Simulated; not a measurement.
The system is GeSe.

```
Se Ge
1.0
     0.00000    2.80845    2.80845
     2.80845    0.00000    2.80845
     2.80845    2.80845    0.00000
Se Ge
1 1
Direct
  0.50000 0.50000 0.50000
  0.00000 0.00000 0.00000
```

Measurements of this composition are mostly on another form, of space group No. 62.

```yaml
Program: an electronic-structure code
Task: relaxation of cell and atoms
Functional: PBEsol
Potentials_or_basis: all-electron LAPW, scalar-relativistic
Basis_error_allowed: 0.001 eV/atom
k_mesh: 8 × 8 × 8
Occupations: fermi-dirac, width 0.05 eV
Spin: no spin polarisation
```

At the start: volume 22.15 Å³/atom.

Question: How do energy, volume and symmetry change on relaxing?

Answer: Over 5 steps the energy falls by 3.9 meV/atom and the volume is 21.50 Å³/atom (-2.9 %); space group Fm-3m (No. 225, to 0.05 Å).

The path:
```tsv
step	energy change (eV)	largest force (eV/Å)	volume (Å³)
1	0.0000	0.0000	44.30
2	-0.0044	0.0000	42.19
3	-0.0078	0.0000	43.05
4	-0.0078	0.0000	43.01
5	-0.0078	0.0000	43.01
```

Final structure:
```
Se Ge
1.0
     0.00000    2.78078    2.78078
     2.78078    0.00000    2.78078
     2.78078    2.78078    0.00000
Se Ge
1 1
Direct
  0.50000 0.50000 0.50000
  0.00000 0.00000 0.00000
```

Timing: the PBEsol cell relaxation behind this (2 atoms in its input) took 23 s on one thread of Arm Neoverse V1, with a peak memory of 0.29 GiB. The command was `dft run input.yaml --threads 1 --pin off --max-ram 3072MiB --backend cpu --events-out ev --progress --plain --runs-dir out`. The host was shared, and the program was a development build.
